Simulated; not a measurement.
# FeAgO2 (R-3m): bands and what follows from them, part 2 of 2

Aim: the bands of FeAgO2 (R-3m) near the Fermi level, with what follows from them: effective masses and transport coefficients.

DFT PBE+U (U_eff = 4 eV on Fe 3d), scalar-relativistic, plane waves, PAW. Earlier steps stand in the parts before.

## (3) Levels about the band edges

File input.yaml:

```yaml
crystal:
  lattice:
    - [1.5195507533, 0.8773130365, 6.1966711339]
    - [-1.5195507533, 0.8773130365, 6.1966711339]
    - [0.0, -1.754626073, 6.1966711339]
  atoms:
    - { symbol: Fe, position: [0.5, 0.5, 0.5], spin: 4.33 }
    - { symbol: Ag, position: [0.0, 0.0, 0.0] }
    - { symbol: O, position: [0.1112, 0.1112, 0.1112] }
    - { symbol: O, position: [0.8888, 0.8888, 0.8888] }
basis:
  ecutwfc: 420
  ecutrho_ratio: 4
kpoints:
  mp_grid: { grid: [10, 10, 10] }
hamiltonian:
  xc: pbe
  hubbard: { sites: [{ species: Fe, l: d, u_eff: 4.0 }] }
scf:
  occupations: { method: gaussian, width: 0.05 }
  lower_state_search: "off"
output:
  forces: true
  stress: true
  eigenvalues: true
  populations: true
  hubbard: { sites: [{ species: Fe, l: d }] }
  eigenstates:
    kpoints:
      - [0.0, -0.5, -0.5]
      - [0.002902128, -0.502902128, -0.5]
      - [-0.002902128, -0.497097872, -0.5]
      - [0.001675544, -0.498324456, -0.503351089]
      - [-0.001675544, -0.501675544, -0.496648911]
      - [0.01183477, -0.48816523, -0.48816523]
      - [-0.01183477, -0.51183477, -0.51183477]
      - [0.003236903, -0.500867326, -0.502369578]
      - [-0.003236903, -0.499132674, -0.497630422]
      - [0.010420561, -0.493683668, -0.491631554]
      - [-0.010420561, -0.506316332, -0.508368446]
      - [0.009553235, -0.490446765, -0.494001132]
      - [-0.009553235, -0.509553235, -0.505998868]
      - [0.009475728, -0.493875361, -0.495101944]
      - [-0.009475728, -0.506124639, -0.504898056]
      - [0.0, 0.0, -0.5]
      - [0.002902128, -0.002902128, -0.5]
      - [-0.002902128, 0.002902128, -0.5]
      - [0.001675544, 0.001675544, -0.503351089]
      - [-0.001675544, -0.001675544, -0.496648911]
      - [0.01183477, 0.01183477, -0.48816523]
      - [-0.01183477, -0.01183477, -0.51183477]
      - [0.003236903, -0.000867326, -0.502369578]
      - [-0.003236903, 0.000867326, -0.497630422]
      - [0.010420561, 0.006316332, -0.491631554]
      - [-0.010420561, -0.006316332, -0.508368446]
      - [0.009553235, 0.009553235, -0.494001132]
      - [-0.009553235, -0.009553235, -0.505998868]
      - [0.009475728, 0.006124639, -0.495101944]
      - [-0.009475728, -0.006124639, -0.504898056]
    de_dk: true
    e_range: [-1.057910701863, 1.057910989787]
magnetization:
  spin_polarized: true
checkpoint:
  read: start.run
  write: ck
  compress: false
  write_wavefunctions: false
  write_every: 100000
```

The run starts from a saved state of the same cell, the folder start.run.

Run with:

```bash
dft run input.yaml --threads 4 --pin off --max-ram 9216MiB --backend cpu --events-out ev --progress --plain --runs-dir out
```

Log:

```text
Warning: RAYON_NUM_THREADS=4 ignored (pool sized by the plan → 4); use --threads N
basis.fft_grid_basis auto: the FFT boxes are laid along the combinations [[1, 0, -1], [0, 1, -1], [0, 0, 1]] of the cell's own vectors, 3.039, 3.039 and 6.440 Å long. The dense box has 24×24×45 points. Along the cell's own vectors, as sized, it would have 45×45×45, 3.52 times as many. Of the 12 symmetry operations that the crystal satisfies within crystal.symmetry.tolerance (time reversal apart; of a slab, those that keep its plane) the dense box along the cell's own vectors carries 12, and the one as laid loses 8 of those. basis.fft_grid_basis: typed keeps the cell's own vectors: state it where this run's energies or levels are differenced outside the engine with another run's, or held beside a run that keeps those vectors.
Fe: projections on atomic orbitals take those of the free atom [Ne] 3s2 3p6 3d6 4s2, of charge +0.00 (hamiltonian.pseudopotentials.projection_atoms); the dataset's partial waves leave at most 1.1e-6 of an orbital's norm unspanned inside its sphere
Ag: projections on atomic orbitals take those of the free atom [Ar 3d10] 4s2 4p6 4d10 5s1, of charge +0.00 (hamiltonian.pseudopotentials.projection_atoms); the dataset's partial waves leave at most 1.2e-5 of an orbital's norm unspanned inside its sphere
O: projections on atomic orbitals take those of the free atom [He] 2s2 2p4, of charge +0.00 (hamiltonian.pseudopotentials.projection_atoms); the dataset's partial waves leave at most 1.9e-8 of an orbital's norm unspanned inside its sphere
[... 10 set-up lines as earlier in the session ...]
Crystal: 4 atoms, lattice volume = 49.565 Å³
Basis set: ecut = 420 eV, 951 PW (Γ), FFT grids on a1−a3, a2−a3, a3, exchange–correlation on 48×48×90 points (8 copies of the dense FFT grid, shifted against one another)
Bands: 31, of which v1, the nominal top of the filled ones, is band 24 counted from 1 (23 counted from 0)
[... 2 set-up lines as earlier in the session ...]
Magnetic group: BNS 166.97 (UNI 1327), of the structure as read, at distance tolerance 3.7e-5 Å
k-points: 116 of 1000
[... 8 set-up lines as earlier in the session ...]
Stability of the state it starts from, as read at its close in the collinear treatment: not read negative (Ritz values of 1 − χ₀K, real part plus size of imaginary part, from 0.73 to 2.6, by its mixing steps under the symmetry group of the SCF that read it); its run was given moments
Starting moments: Σ|m| = 4.33 μB on 1 of 4 sites; this step starts from the density that it was given
[... 2 set-up lines as earlier in the session ...]
iter 1 solved again at ethr=4.96e-8 eV; its pass at ethr=3.10e-3 eV (dr2=2.33e-5 eV) is discarded
SCF iter   1: F=—  HF=-13202.576150 eV  |F-HF|=—  |Δ(HF+E_count)|=         —  Δρ=6.92e-7 (↑1.63e-7 ↓6.92e-7)  dr2=2.24e-10  dr2_m=5.72e-11  M=5.000 μB ∫|m|=5.001 μB  β_m=0.30  ethr=4.96e-8  ⟨swp⟩=3.0  Hψ=44957  notcnv=0
eigensolver tolerance schedule: the retry pair's looser diagonalisation over-reported the residual by 104158.53 of it (diagonalisation noise at an unbounded share of the residual, at the tolerance the schedule requests for it); recorded, not acted on — ethr = c·dr2/N_el stays at c = 1.0e-1
preconditioner: auto → none  [insulator: Δε(μ)=0.916 eV  Ē_g=12.314 eV  σ=0.050 eV  W_gap=1.00  n_scr=16 (ndim 8)  ℏωp=29.4 eV  f_vac=0.018  D(μ)=0.00/eV (n_scr^D=0)  ε∞_Penn≈6.7]
SCF iter   2: F=—  HF=-13202.576144 eV  |F-HF|=—  |Δ(HF+E_count)|=   5.94e-6  Δρ=6.13e-7 (↑3.19e-7 ↓6.13e-7)  dr2=3.68e-10  dr2_m=1.49e-11  M=5.000 μB ∫|m|=5.001 μB  β_m=0.30  ethr=1.00e-12  ⟨swp⟩=3.1  Hψ=17135  notcnv=0
SCF iter   3: F=—  HF=-13202.576144 eV  |F-HF|=—  |Δ(HF+E_count)|=  5.82e-11  Δρ=1.69e-7 (↑1.42e-7 ↓1.69e-7)  dr2=3.12e-11  dr2_m=1.59e-12  M=5.000 μB ∫|m|=5.001 μB  β_m=0.41  ethr=1.00e-12  ⟨swp⟩=1.0  Hψ=7193  notcnv=0
SCF iter   4: F=-13202.576144 eV  HF=-13202.576144 eV  |F-HF|=7.28e-12  |Δ(HF+E_count)|=  3.64e-12  Δρ=4.41e-8 (↑4.31e-8 ↓4.41e-8)  dr2=1.62e-12  dr2_m=3.62e-13  M=5.000 μB ∫|m|=5.001 μB  ethr=1.00e-12  ⟨swp⟩=4.0  Hψ=26026  notcnv=0
SCF 1 converged in 4 iterations: F = -13202.576144 eV  dr2 = 1.62e-12
NSCF: frozen V_eff on 30 k-points
SCF converged after 4 iterations
Magnetization: 5.0000 μB (26.0000 up, 21.0000 down)
Absolute magnetization: 5.0007 μB (∫|ρ↑−ρ↓|, with the PAW one-centre terms)
Spin contamination: 0.0044 ħ² per cell (⟨S²⟩ above its minimum at these occupations)
Per-site moments (μB) at R_I (Å): [(3.936598125185651, 0.8395093187460118), (0.04078019942550941, 0.8527239147359774), (0.29240169172296476, 0.8395093187460118), (0.29240169172296454, 0.8395093187460123)]
Free energy (F): -13202.576144 eV
Harris-Foulkes:  -13202.576144 eV  (|F-HF|=7.28e-12)
Internal energy: -13202.576144 eV  (E = F + TS)
E sigma→0 (E₀):  -13202.576144 eV
Fermi energy:    12.298610 eV
--- Per-component energies (eV) ---
  E_band       = -649.028433
  E_kinetic    = 1211.007015
  E_local      = -5783.110089  (includes V_loc(G=0)·N_el)
  E_nonlocal   = 403.303232
  E_hartree    = 2438.908693
  E_xc         = -445.896202
  E_vxc        = -569.060936  (∫ρ·V_xc dr)
  E_hubbard    = 1.306032  (on-site DFT+U / exact-exchange correction)
  E_vhub       = -9.010028  (the Hubbard potential's part of the band-sum identity)
  E_paw        = -5584.850743  (= ΣΔE_a)
  E_vpaw       = -779.980700  (= ΣTr[D̂ρ^β])
  E_aug_tail   = 0.005672  (compensation charges beyond the density's cutoff)
  E_ewald      = -5443.249753
  E_smearing   = -0.000000  (= −TS)
  E_closure    = 0.000000  (closes the sum)
  Σ components = -13202.576144   (vs F -13202.576144, Δ=0.00e0)
--- Forces (eV/Å), atoms counted from 1 ---
  atom   1  Fe     0.00000000     0.00000000    -0.00000000
  atom   2  Ag     0.00000000     0.00000000     0.00000000
  atom   3  O      0.00000000     0.00000000    -0.05734449
  atom   4  O      0.00000000    -0.00000000     0.05734449
  max |Σ_I F_I| component: 9.25e-18 eV/Å
--- Stress (GPa, compression-positive) ---
        6.128333       0.000000       0.000000
        0.000000       6.128333       0.000000
        0.000000       0.000000       7.684066
  P = ⅓ Tr σ = 6.6469 GPa (66.469 kbar)
--- Band table (eV; the first three rows and the last of 232) ---
  k-point 0 ↑: bands = ["-79.9253", "-79.2631", "-45.9468", "-45.8401", "-45.8401", "-42.8094", "-42.6947", "-42.6947", "-7.6508", "-6.2025", "3.0980", "3.6847", "3.6847", "4.9449", "4.9449", "6.3503", "7.2937", "8.2050", "8.2050", "8.6472", "8.6744", "8.6744", "9.5945", "9.5945", "11.5708", "11.5708", "13.1955", "17.4960", "18.8685", "22.8169", "27.1804"]
  k-point 1 ↑: bands = ["-79.9249", "-79.2626", "-45.9463", "-45.8439", "-45.8410", "-42.8087", "-42.7011", "-42.6964", "-7.5629", "-6.2225", "3.2085", "3.6916", "3.7589", "4.8948", "4.9094", "6.3193", "7.4665", "8.1547", "8.3115", "8.4679", "8.5898", "8.8092", "9.2671", "9.6389", "11.2921", "11.4896", "13.4486", "17.8816", "19.1059", "23.1304", "26.2166"]
  k-point 2 ↑: bands = ["-79.9240", "-79.2613", "-45.9450", "-45.8538", "-45.8434", "-42.8069", "-42.7180", "-42.7007", "-7.3235", "-6.2744", "3.4916", "3.7427", "3.9415", "4.7501", "4.8530", "6.2162", "7.6806", "8.0166", "8.2650", "8.3672", "8.6059", "8.6277", "9.1989", "9.7064", "10.6816", "11.3051", "13.9111", "18.7711", "19.7545", "23.9187", "24.4958"]
  k-point 115 ↓: bands = ["-79.2266", "-74.9414", "-42.7603", "-42.6641", "-42.6641", "-41.0527", "-40.9836", "-40.9836", "-7.0035", "-5.8753", "6.2866", "6.7439", "7.2530", "7.7659", "7.7659", "8.2391", "8.2391", "8.4633", "8.4633", "10.7769", "10.7769", "12.9575", "12.9575", "13.6604", "14.7145", "14.7145", "15.1126", "16.4426", "20.2402", "23.0257", "28.3208"]
Occupation matrices written to <dir>
--- Löwdin populations: 4 sites ---
  site symbol       q [e]    m [muB]
     0     Fe     14.3826     4.1001
     1     Ag     18.4534     0.0609
     2      O      6.9715     0.4042
     3      O      6.9715     0.4042
  spilling = 0.004702 (of n_electrons = 47.000000)
--- Occupation matrices: 1 shell (run DFT+U table (all-electron-ortho-atomic); ε = 3.19e-5) ---
  Fe0 d_3D: site group D3d (-3m)
  Fe0 d_3D up     Tr n = 4.9802  λ = 0.993 0.993 0.997 0.998 0.998  [2× xz 0.27 Eg(1.00) | z2 1.00 A1g(1.00) | 2× x2-y2 0.27 Eg(1.00)]
  Fe0 d_3D dn     Tr n = 0.8309  λ = 0.064 0.084 0.084 0.300 0.300  [z2 1.00 A1g(1.00) | 2× x2-y2 0.30 Eg(1.00) | 2× xz 0.30 Eg(1.00)]
  Tr n, λ and their labels are of the run-group-symmetrised matrices; stabiliser: 12 of 24 elements of G0×{1,Θ} (closed), max defect 1.9e-15 at τ = 6.8e-6
```

Run time: 3.1 s. Hardware: 4 threads of AMD EPYC 9R45 (Zen 5), shared host; peak memory 0.74 GiB.

In short: volume 12.391 Å³/atom, pressure 6.65 GPa, gap on the mesh 0.92 eV, moments in the atoms' spheres Fe 3.94; O 0.29 μB.

## (4) Masses at the band edges

Effective masses from the curvatures, in electron masses (holes for the valence edge):

| edge | band from the edge | degeneracy | x | y | z | [110] | [111] |
| --- | --- | --- | --- | --- | --- | --- | --- |
| valence | 1 | 1 | 0.32 | 0.91 | 0.87 | 0.26 | 0.45 |
| conduction | 1 | 1 | 0.93 | 1.06 | 1.21 | 0.99 | 1.76 |

The edges lie at k = (0.00, -0.50, -0.50) and (0.00, 0.00, -0.50).

## (5) States of the whole zone by energy, transport at constant relaxation time

File input.yaml:

```yaml
crystal:
  lattice:
    - [1.5195507533, 0.8773130365, 6.1966711339]
    - [-1.5195507533, 0.8773130365, 6.1966711339]
    - [0.0, -1.754626073, 6.1966711339]
  atoms:
    - { symbol: Fe, position: [0.5, 0.5, 0.5], spin: 4.33 }
    - { symbol: Ag, position: [0.0, 0.0, 0.0] }
    - { symbol: O, position: [0.1112, 0.1112, 0.1112] }
    - { symbol: O, position: [0.8888, 0.8888, 0.8888] }
basis:
  ecutwfc: 420
  ecutrho_ratio: 4
kpoints:
  mp_grid: { grid: [10, 10, 10] }
hamiltonian:
  xc: pbe
  hubbard: { sites: [{ species: Fe, l: d, u_eff: 4.0 }] }
scf:
  occupations: { method: gaussian, width: 0.05 }
  lower_state_search: "off"
output:
  forces: true
  stress: true
  eigenvalues: true
  populations: true
  hubbard: { sites: [{ species: Fe, l: d }] }
  states_by_energy: { minimum_broadening: 0.05 }
magnetization:
  spin_polarized: true
checkpoint:
  read: start.run
  write: ck
  compress: false
  write_wavefunctions: false
  write_every: 100000
```

It reads its starting density from start.run, saved by an earlier run on this cell.

Run with:

```bash
dft run input.yaml --threads 4 --pin off --max-ram 9216MiB --backend cpu --events-out ev --progress --plain --runs-dir out
```

Log:

```text
Warning: RAYON_NUM_THREADS=4 ignored (pool sized by the plan → 4); use --threads N
basis.fft_grid_basis auto: the FFT boxes are laid along the combinations [[1, 0, -1], [0, 1, -1], [0, 0, 1]] of the cell's own vectors, 3.039, 3.039 and 6.440 Å long. The dense box has 24×24×45 points. Along the cell's own vectors, as sized, it would have 45×45×45, 3.52 times as many. Of the 12 symmetry operations that the crystal satisfies within crystal.symmetry.tolerance (time reversal apart; of a slab, those that keep its plane) the dense box along the cell's own vectors carries 12, and the one as laid loses 8 of those. basis.fft_grid_basis: typed keeps the cell's own vectors: state it where this run's energies or levels are differenced outside the engine with another run's, or held beside a run that keeps those vectors.
Fe: projections on atomic orbitals take those of the free atom [Ne] 3s2 3p6 3d6 4s2, of charge +0.00 (hamiltonian.pseudopotentials.projection_atoms); the dataset's partial waves leave at most 1.1e-6 of an orbital's norm unspanned inside its sphere
Ag: projections on atomic orbitals take those of the free atom [Ar 3d10] 4s2 4p6 4d10 5s1, of charge +0.00 (hamiltonian.pseudopotentials.projection_atoms); the dataset's partial waves leave at most 1.2e-5 of an orbital's norm unspanned inside its sphere
O: projections on atomic orbitals take those of the free atom [He] 2s2 2p4, of charge +0.00 (hamiltonian.pseudopotentials.projection_atoms); the dataset's partial waves leave at most 1.9e-8 of an orbital's norm unspanned inside its sphere
[... 10 set-up lines as earlier in the session ...]
Crystal: 4 atoms, lattice volume = 49.565 Å³
Basis set: ecut = 420 eV, 951 PW (Γ), FFT grids on a1−a3, a2−a3, a3, exchange–correlation on 48×48×90 points (8 copies of the dense FFT grid, shifted against one another)
Bands: 31, of which v1, the nominal top of the filled ones, is band 24 counted from 1 (23 counted from 0)
[... 2 set-up lines as earlier in the session ...]
Magnetic group: BNS 166.97 (UNI 1327), of the structure as read, at distance tolerance 3.7e-5 Å
k-points: 116 of 1000
[... 8 set-up lines as earlier in the session ...]
Stability of the state it starts from, as read at its close in the collinear treatment: not read negative (Ritz values of 1 − χ₀K, real part plus size of imaginary part, from 0.73 to 2.6, by its mixing steps under the symmetry group of the SCF that read it); its run was given moments
Starting moments: Σ|m| = 4.33 μB on 1 of 4 sites; this step starts from the density that it was given
[... 2 set-up lines as earlier in the session ...]
iter 1 solved again at ethr=4.96e-8 eV; its pass at ethr=3.10e-3 eV (dr2=2.33e-5 eV) is discarded
SCF iter   1: F=—  HF=-13202.576144 eV  |F-HF|=—  |Δ(HF+E_count)|=         —  Δρ=6.93e-7 (↑1.64e-7 ↓6.93e-7)  dr2=2.23e-10  dr2_m=5.76e-11  M=5.000 μB ∫|m|=5.001 μB  β_m=0.30  ethr=4.96e-8  ⟨swp⟩=3.0  Hψ=44957  notcnv=0
eigensolver tolerance schedule: the retry pair's looser diagonalisation over-reported the residual by 104369.97 of it (diagonalisation noise at an unbounded share of the residual, at the tolerance the schedule requests for it); recorded, not acted on — ethr = c·dr2/N_el stays at c = 1.0e-1
preconditioner: auto → none  [insulator: Δε(μ)=0.916 eV  Ē_g=12.314 eV  σ=0.050 eV  W_gap=1.00  n_scr=16 (ndim 8)  ℏωp=29.4 eV  f_vac=0.018  D(μ)=0.00/eV (n_scr^D=0)  ε∞_Penn≈6.7]
SCF iter   2: F=-13202.576144 eV  HF=-13202.576144 eV  |F-HF|=3.37e-10  |Δ(HF+E_count)|=   8.55e-9  Δρ=6.13e-7 (↑3.23e-7 ↓6.13e-7)  dr2=3.71e-10  dr2_m=1.46e-11  M=5.000 μB ∫|m|=5.001 μB  ethr=1.00e-12  ⟨swp⟩=5.8  Hψ=24429  notcnv=0
SCF 1 converged in 2 iterations: F = -13202.576144 eV  dr2 = 3.71e-10
NSCF: frozen V_eff on 8 k-points
SCF converged after 2 iterations
Magnetization: 5.0000 μB (26.0000 up, 21.0000 down)
Absolute magnetization: 5.0007 μB (∫|ρ↑−ρ↓|)
Spin contamination: 0.0044 ħ² per cell (⟨S²⟩ above its minimum at these occupations)
Per-site moments (μB) at R_I (Å): [(3.9366002381018363, 0.8395093187460118), (0.04077983282819138, 0.8527239147359774), (0.29240071758207686, 0.8395093187460118), (0.2924007175820768, 0.8395093187460123)]
Free energy (F): -13202.576144 eV
Harris-Foulkes:  -13202.576144 eV  (|F-HF|=3.37e-10)
Internal energy: -13202.576144 eV  (E = F + TS)
E sigma→0 (E₀):  -13202.576144 eV
Fermi energy:    12.298613 eV
--- Per-component energies (eV) ---
  E_band       = -649.028380
  E_kinetic    = 1211.007145
  E_local      = -5783.109719  (includes V_loc(G=0)·N_el)
  E_nonlocal   = 403.303145
  E_hartree    = 2438.908314
  E_xc         = -445.896238
  E_vxc        = -569.060981  (∫ρ·V_xc dr)
  E_hubbard    = 1.306028  (on-site DFT+U / exact-exchange correction)
  E_vhub       = -9.010032  (the Hubbard potential's part of the band-sum identity)
  E_paw        = -5584.850737  (= ΣΔE_a)
  E_vpaw       = -779.980691  (= ΣTr[D̂ρ^β])
  E_aug_tail   = 0.005672  (compensation charges beyond the density's cutoff)
  E_ewald      = -5443.249753
  E_smearing   = -0.000000  (= −TS)
  E_closure    = 0.000000  (closes the sum)
  Σ components = -13202.576144   (vs F -13202.576144, Δ=0.00e0)
--- Forces (eV/Å), atoms counted from 1 ---
  atom   1  Fe    -0.00000000     0.00000000     0.00000000
  atom   2  Ag     0.00000000     0.00000000    -0.00000000
  atom   3  O     -0.00000000     0.00000000    -0.05734154
  atom   4  O     -0.00000000    -0.00000000     0.05734154
  max |Σ_I F_I| component: 3.47e-18 eV/Å
--- Stress (GPa, compression-positive) ---
        6.128324       0.000000       0.000000
        0.000000       6.128324       0.000000
       -0.000000       0.000000       7.684023
  P = ⅓ Tr σ = 6.6469 GPa (66.469 kbar)
--- Band table (eV; the first three rows and the last of 232) ---
  k-point 0 ↑: bands = ["-79.9253", "-79.2631", "-45.9468", "-45.8401", "-45.8401", "-42.8094", "-42.6947", "-42.6947", "-7.6508", "-6.2025", "3.0980", "3.6847", "3.6847", "4.9449", "4.9449", "6.3503", "7.2937", "8.2050", "8.2050", "8.6471", "8.6744", "8.6744", "9.5945", "9.5945", "11.5708", "11.5708", "13.1955", "17.4960", "18.8685", "22.8169", "27.1804"]
  k-point 1 ↑: bands = ["-79.9249", "-79.2626", "-45.9463", "-45.8439", "-45.8410", "-42.8087", "-42.7012", "-42.6964", "-7.5629", "-6.2225", "3.2085", "3.6916", "3.7589", "4.8948", "4.9094", "6.3193", "7.4665", "8.1547", "8.3115", "8.4679", "8.5898", "8.8092", "9.2671", "9.6389", "11.2921", "11.4896", "13.4486", "17.8816", "19.1059", "23.1304", "26.2166"]
  k-point 2 ↑: bands = ["-79.9239", "-79.2613", "-45.9449", "-45.8538", "-45.8434", "-42.8069", "-42.7180", "-42.7007", "-7.3235", "-6.2744", "3.4916", "3.7427", "3.9415", "4.7502", "4.8530", "6.2162", "7.6806", "8.0166", "8.2650", "8.3672", "8.6059", "8.6277", "9.1989", "9.7064", "10.6816", "11.3051", "13.9111", "18.7711", "19.7544", "23.9187", "24.4958"]
  k-point 115 ↓: bands = ["-79.2266", "-74.9413", "-42.7603", "-42.6641", "-42.6641", "-41.0527", "-40.9836", "-40.9836", "-7.0035", "-5.8753", "6.2866", "6.7439", "7.2530", "7.7659", "7.7659", "8.2391", "8.2391", "8.4633", "8.4633", "10.7769", "10.7769", "12.9575", "12.9575", "13.6605", "14.7145", "14.7145", "15.1126", "16.4426", "20.2402", "23.0257", "28.3208"]
Occupation matrices written to <dir>
--- Löwdin populations: 4 sites ---
  site symbol       q [e]    m [muB]
     0     Fe     14.3826     4.1001
     1     Ag     18.4534     0.0609
     2      O      6.9715     0.4042
     3      O      6.9715     0.4042
  spilling = 0.004702 (of n_electrons = 47.000000)
--- Occupation matrices: 1 shell (run DFT+U table (all-electron-ortho-atomic); ε = 3.25e-4) ---
  Fe0 d_3D: site group D3d (-3m)
  Fe0 d_3D up     Tr n = 4.9802  λ = 0.993 0.993 0.997 0.998 0.998  [2× xz 0.27 Eg(1.00) | z2 1.00 A1g(1.00) | 2× x2-y2 0.27 Eg(1.00)]
  Fe0 d_3D dn     Tr n = 0.8309  λ = 0.064 0.084 0.084 0.300 0.300  [z2 1.00 A1g(1.00) | 2× x2-y2 0.30 Eg(1.00) | 2× xz 0.30 Eg(1.00)]
  Tr n, λ and their labels are of the run-group-symmetrised matrices; stabiliser: 12 of 24 elements of G0×{1,Θ} (closed), max defect 1.7e-15 at τ = 6.9e-5
```

Wall time 11 min (4 threads of AMD EPYC 9R45 (Zen 5), shared host); peak memory 2.7 GiB.

Read off: volume 12.391 Å³/atom, pressure 6.65 GPa, mesh gap 0.92 eV, moments in the atoms' spheres Fe 3.94; O 0.29 μB.

A script then sums the file of states by energy over Fermi windows, for rigid-band transport at a constant relaxation time τ. Negative carriers are holes, and the chemical potential counts from the run's Fermi level:

| T (K) | electrons added (10¹⁹ cm⁻³) | chemical potential (eV) | σ/τ xx (10²⁰/Ω m s) | Seebeck xx (μV/K) | Seebeck zz (μV/K) | Lorenz xx (10⁻⁸ V²/K²) |
| --- | --- | --- | --- | --- | --- | --- |
| 600 | 1 | 0.267 | 0.00164 | -561 | -537 | 1.90 |
| 600 | -1 | -0.289 | 0.00363 | 492 | 495 | 1.73 |
| 600 | 10 | 0.388 | 0.0162 | -366 | -341 | 1.87 |
| 600 | -10 | -0.413 | 0.0355 | 298 | 299 | 1.75 |
| 600 | 100 | 0.527 | 0.146 | -189 | -157 | 1.84 |
| 600 | -100 | -0.576 | 0.303 | 127 | 123 | 1.95 |
| 900 | 1 | 0.103 | 0.00149 | -500 | -508 | 17.53 |
| 900 | -1 | -0.152 | 0.00333 | 525 | 515 | 4.96 |
| 900 | 10 | 0.280 | 0.0131 | -425 | -397 | 1.66 |
| 900 | -10 | -0.331 | 0.0311 | 354 | 353 | 1.79 |
| 900 | 100 | 0.471 | 0.122 | -237 | -209 | 1.43 |
| 900 | -100 | -0.545 | 0.281 | 172 | 169 | 1.91 |

## (6) Results

The summary covers parts 1 to 2.

| quantity | value |
| --- | --- |
| mass at the valence edge, x y z | 0.32 0.91 0.87 |
| mass at the conduction edge, x y z | 0.93 1.06 1.21 |
| largest S²σ/τ along x | at 900 K with 100 × 10¹⁹ cm⁻³ holes, S = 172 μV/K |

Electrons are heavier than the top holes: the harmonic means over x, y and z are 1.05 and 0.56. Among the cases computed, S²σ/τ along x is largest at 900 K for hole doping of 100 × 10¹⁹ cm⁻³. That is the edge of the range tried, not a located peak. The gap is the Kohn–Sham one, unshifted (where it is too small, thermally excited carriers are overstated). Open d and f shells can converge to several self-consistent states; these numbers belong to the ones reached here.
